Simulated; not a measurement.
The cell is the one relaxed in the Materials Project (mp-1009651), not relaxed further here; entries there can be hypothetical.

CaHg2: DFT, r2SCAN, all-electron PAW with datasets made for the crystal, scalar-relativistic.

Command: `dft run input.yaml --threads 1 --pin off --max-ram 3072MiB --backend cpu --events-out ev --progress --plain --runs-dir out` The run took about 57 s on 1 thread of a shared machine.

```yaml
crystal:
  lattice:
    - [5.4058057195, 0.0, 0.0]
    - [-2.7029028597, 4.681565081, 0.0]
    - [0.0, 0.0, 3.589869]
  atoms:
    - { symbol: Ca, position: [0.0, 0.0, 0.0] }
    - { symbol: Hg, position: [0.6666666667, 0.3333333333, 0.946832] }
    - { symbol: Hg, position: [0.3333333333, 0.6666666667, 0.053168] }
kpoints:
  mp_grid: { grid: [9, 9, 11] }
  band_path:
    path:
      - [0.0, 0.0, 0.0]
      - [0.5, 0.0, 0.0]
      - [0.3333333333, 0.3333333333, 0.0]
      - [0.0, 0.0, 0.0]
      - [0.0, 0.0, 0.5]
      - [0.5, 0.0, 0.5]
      - [0.3333333333, 0.3333333333, 0.5]
      - [0.0, 0.0, 0.5]
      - [0.5, 0.0, 0.5]
    npoints: 8
scf:
  occupations: { method: fermi_dirac, width: 0.05 }
hamiltonian:
  xc: r2scan
  pseudopotentials: { kind: all_electron, datasets: crystal }
output:
  forces: true
  stress: true
  eigenvalues: true
  efg: { contact_densities: true }
```

Output:

```
hamiltonian.pseudopotentials.datasets: crystal makes datasets for this crystal and solves the spheres of its atoms anew in each pass: cutoff 260.0 eV, the density's 1820.0 eV; for an error of 0.50 meV an atom under PBE, 1.5 meV for the cell; an energy difference from a run of another recipe may be off by several times the error for the cell, under r2SCAN by more, where some 0.1 meV an atom stays at smaller errors; Ca in spheres of 1.376 Å, 10 of its electrons in bands; Hg in spheres of 1.376 Å, 20 of its electrons in bands
Hg: output.efg is read without spin–orbit coupling, which moves field gradients at and beside such atoms by some per cent and up to a factor of two; PAW files take it under magnetization.noncollinear and magnetization.spin_orbit
Engine: dft
Pseudopotentials: kind: all_electron
Pseudopotential: Ca, paw, valence charge 10, recommended cutoff 260 eV (normal), Koelling and Harmon's equation, gaussian nucleus
Pseudopotential: Hg, paw, valence charge 20, recommended cutoff 260 eV (normal), Koelling and Harmon's equation, gaussian nucleus
Functional definition: r2SCAN
  parameter k0 = 0.174
  parameter k1 = 0.065
  parameter a1 = 4.9479
  exchange = r2scan_x(k0 = k0, k1 = k1, a1 = a1)
  correlation = r2scan_c
Crystal: 3 atoms, lattice volume = 90.851 Å³
Basis set: ecut = 260 eV, 879 PW (Γ), exchange–correlation on 120×120×75 points (27 copies of the dense FFT grid, shifted against one another)
Bands: 30, of which v1, the nominal top of the filled ones, is band 25 counted from 1 (24 counted from 0)
Symmetry: 12 space group operations
Space group: P-3m1 (ITA 164), of the structure as read, at distance tolerance 4.5e-5 Å
k-points: 107 of 891
Non-local potential: Ca, projectors of the file, l = 0: 2, l = 1: 2, l = 2: 2
Non-local potential: Hg, projectors of the file, l = 0: 3, l = 1: 2, l = 2: 2
PAW form: soft (Blöchl's): semilocal exchange-correlation on the pseudo side does not see the compensation charge
PAW one-centre angular grid: Ca, 302 points (default); XC on its mesh's 1969 points in the sphere
PAW one-centre angular grid: Hg, 590 points (default); XC on its mesh's 1813 points in the sphere
Initial density: superposition of atomic densities (neutral atoms: chi_scale 0, normalization atom)
Initial wavefunctions: pseudopotential atomic-orbital guess
Functional: x = r2scan, c = r2scan; τ floored in thin density (d = 2e-4 eV/Å³)
iter 1 solved again at ethr=1.23e-3 eV; its pass at ethr=1.00e-1 eV (dr2=6.16e-1 eV) is discarded
SCF iter   1: F=—  HF=-1086305.657353 eV  |F-HF|=—  |Δ(HF+E_count)|=         —  Δρ=2.16e-2  dr2=6.22e-1  dr2_τ=2.17e-3  ethr=1.23e-3  ⟨swp⟩=3.8  Hψ=16545  notcnv=0
preconditioner: auto → Kerker (q_TF=auto, 2.470 Å⁻¹)  [metal: Δε(μ)=0.015 eV  Ē_g=8.043 eV  σ=0.050 eV  W_gap=0.07  n_scr=26 (ndim 8)  ℏωp=19.9 eV  f_vac=0.000  D(μ)=1.57/eV (n_scr^D=8)]
SCF iter   2: F=—  HF=-1086305.625514 eV  |F-HF|=—  |Δ(HF+E_count)|=   3.18e-2  Δρ=1.26e-2  dr2=2.16e-1  dr2_τ=1.48e-4  ethr=1.23e-3  ⟨swp⟩=3.2  Hψ=6734  notcnv=0  defer=10
SCF iter   3: F=—  HF=-1086305.609716 eV  |F-HF|=—  |Δ(HF+E_count)|=   1.58e-2  Δρ=4.19e-3  dr2=2.34e-2  dr2_τ=1.96e-5  ethr=4.33e-4  ⟨swp⟩=4.1  Hψ=8557  notcnv=0  defer=4
SCF iter   4: F=—  HF=-1086305.632646 eV  |F-HF|=—  |Δ(HF+E_count)|=   2.29e-2  Δρ=3.29e-3  dr2=1.28e-2  dr2_τ=2.27e-5  ethr=4.67e-5  ⟨swp⟩=3.1  Hψ=8863  notcnv=0  defer=1
SCF iter   5: F=—  HF=-1086305.641497 eV  |F-HF|=—  |Δ(HF+E_count)|=   8.85e-3  Δρ=2.54e-3  dr2=8.51e-3  dr2_τ=1.18e-6  ethr=2.56e-5  ⟨swp⟩=2.9  Hψ=6260  notcnv=0  defer=1
SCF iter   6: F=—  HF=-1086305.648334 eV  |F-HF|=—  |Δ(HF+E_count)|=   6.84e-3  Δρ=8.22e-4  dr2=1.78e-3  dr2_τ=1.92e-6  ethr=1.70e-5  ⟨swp⟩=3.3  Hψ=7115  notcnv=0  defer=4
SCF iter   7: F=—  HF=-1086305.649772 eV  |F-HF|=—  |Δ(HF+E_count)|=   1.44e-3  Δρ=5.69e-4  dr2=5.27e-4  dr2_τ=4.72e-7  ethr=3.56e-6  ⟨swp⟩=3.3  Hψ=8017  notcnv=0  defer=3
SCF iter   8: F=—  HF=-1086305.649790 eV  |F-HF|=—  |Δ(HF+E_count)|=   1.77e-5  Δρ=3.43e-4  dr2=3.44e-4  dr2_τ=2.83e-8  ethr=1.05e-6  ⟨swp⟩=2.1  Hψ=5978  notcnv=0
iter 9 solved again at ethr=4.56e-8 eV; its pass at ethr=6.88e-7 eV (dr2=2.28e-5 eV) is discarded
SCF iter   9: F=—  HF=-1086305.649898 eV  |F-HF|=—  |Δ(HF+E_count)|=   1.08e-4  Δρ=1.20e-4  dr2=2.28e-5  dr2_τ=4.13e-8  ethr=4.56e-8  ⟨swp⟩=2.1  Hψ=12575  notcnv=0
SCF iter  10: F=—  HF=-1086305.649902 eV  |F-HF|=—  |Δ(HF+E_count)|=   3.94e-6  Δρ=5.74e-5  dr2=5.08e-6  dr2_τ=1.51e-9  ethr=4.56e-8  ⟨swp⟩=3.2  Hψ=6323  notcnv=0
SCF iter  11: F=—  HF=-1086305.649903 eV  |F-HF|=—  |Δ(HF+E_count)|=   8.73e-7  Δρ=1.99e-5  dr2=1.06e-6  dr2_τ=1.75e-10  ethr=1.02e-8  ⟨swp⟩=3.2  Hψ=6259  notcnv=0
SCF iter  12: F=—  HF=-1086305.649903 eV  |F-HF|=—  |Δ(HF+E_count)|=   1.46e-7  Δρ=5.56e-6  dr2=6.44e-8  dr2_τ=4.95e-11  ethr=2.13e-9  ⟨swp⟩=3.6  Hψ=6538  notcnv=0
SCF iter  13: F=-1086305.649910 eV  HF=-1086305.649909 eV  |F-HF|=1.88e-7  |Δ(HF+E_count)|=   6.28e-6  Δρ=7.84e-6  dr2=1.39e-8  dr2_τ=1.31e-8  ethr=1.29e-10  ⟨swp⟩=3.7  Hψ=7139  notcnv=0
SCF 1 converged in 13 iterations: F = -1086305.649908 eV  dr2 = 1.39e-8
  Residual-converged pass: ⟨swp⟩=3.0  Hψ=6443  notcnv=0  max |occ|·‖R‖ = 6.4e-6 eV (tolerance 6.5e-6 eV)  dr2=1.38e-8  dr2_τ=1.31e-8  dr2_onsite=4.44e-8  max |Δocc| = 3.5e-9
  greatest PAW one-centre occupation: 1.028 electrons in one spin orbital (limit 2), on the Hg atom at site 2 (counted from 0), in its partial waves of l = 0
NSCF: frozen V_eff on 65 k-points
SCF converged after 13 iterations
Free energy (F): -1086305.649908 eV
Harris-Foulkes:  -1086305.649908 eV  (|F-HF|=1.88e-7)
Internal energy: -1086305.639957 eV  (E = F + TS)
E sigma→0 (E₀):  -1086305.644932 eV
Entropy (-TS):   -0.009951 eV (-3.317 meV/atom)
Past the cutoff: the bands carry plane waves up to 2.50 times it, of which those up to 1.5 times it add -0.001206 eV an atom, each by itself; the spheres take 0.001558 eV an atom off the energy for waves past 2.50 times it
Past the cutoffs: a stress includes 0.0027 GPa for waves and charges beyond them, in addition to the slope of what the spheres take
In the spheres:  the bands' charges fall short by 2.9e-6 e at most (sound up to 1e-3)
Fermi energy:    11.756303 eV
--- Per-component energies (eV) ---
  The terms above E_closure are by the made datasets' own strengths, without shells solved beside the bands.
--- Forces (eV/Å), atoms counted from 1 ---
  atom   1  Ca     0.00000000    -0.00000000    -0.00000000
  atom   2  Hg     0.00000000    -0.00000000     0.01754615
  atom   3  Hg    -0.00000000    -0.00000000    -0.01754615
  max |Σ_I F_I| component: 9.25e-18 eV/Å
--- Stress (GPa, compression-positive) ---
       -1.478267      -0.000000       0.000000
       -0.000000      -1.478267       0.000000
        0.000000       0.000000      -0.482114
  P = ⅓ Tr σ = -1.1462 GPa (-11.462 kbar)
--- PAW observables at the nuclei: V_zz in 10²¹ V/m², potentials from the cell's mean, atoms counted from 1 ---
  atom   1  Ca V_zz =    +5.029652   η = 0.0000   by run symmetry: allowed
            electrostatic potential = -2215.999007 V   contact ρ = 41235.845090 e/Å³
  atom   2  Hg V_zz =   +14.074279   η = 0.0000   by run symmetry: allowed
            electrostatic potential = -16789.231073 V   contact ρ = 14091118.178667 e/Å³
  atom   3  Hg V_zz =   +14.074279   η = 0.0000   by run symmetry: allowed
            electrostatic potential = -16789.231073 V   contact ρ = 14091118.178667 e/Å³
--- Band table (eV; the first three rows and the last of 107) ---
  k-point 0: bands = ["-105.8767", "-105.8756", "-53.7228", "-53.7228", "-53.7033", "-53.7033", "-53.6316", "-53.6292", "-32.2123", "-12.3769", "-12.2832", "-12.2832", "3.5210", "4.0381", "4.0381", "4.1707", "4.1707", "4.3158", "4.3293", "4.4730", "4.4730", "4.7249", "4.7249", "10.3461", "11.3062", "11.3062", "12.2722", "14.8678"]
  k-point 1: bands = ["-105.8767", "-105.8756", "-53.7227", "-53.7227", "-53.7033", "-53.7033", "-53.6319", "-53.6295", "-32.2113", "-12.3899", "-12.2818", "-12.2818", "3.5367", "4.0376", "4.0376", "4.1641", "4.1641", "4.3679", "4.4464", "4.4569", "4.4569", "4.7118", "4.7118", "10.4126", "11.3882", "11.3882", "12.3599", "14.6451"]
  k-point 2: bands = ["-105.8766", "-105.8756", "-53.7227", "-53.7227", "-53.7032", "-53.7032", "-53.6328", "-53.6303", "-32.2085", "-12.4248", "-12.2780", "-12.2780", "3.5756", "4.0359", "4.0359", "4.1399", "4.1399", "4.4226", "4.4226", "4.5088", "4.6769", "4.6769", "4.7956", "10.6079", "11.6131", "11.6131", "12.4931", "14.2919"]
  k-point 106: bands = ["-105.8761", "-105.8761", "-53.7242", "-53.7128", "-53.7128", "-53.7014", "-53.6342", "-53.6342", "-32.1990", "-12.5358", "-12.2679", "-12.2679", "3.6029", "3.8339", "3.8339", "3.9546", "4.2320", "4.2320", "4.5967", "4.8440", "4.8440", "4.9013", "8.2760", "8.2760", "11.3344", "11.6594", "11.6594", "13.9459"]
```
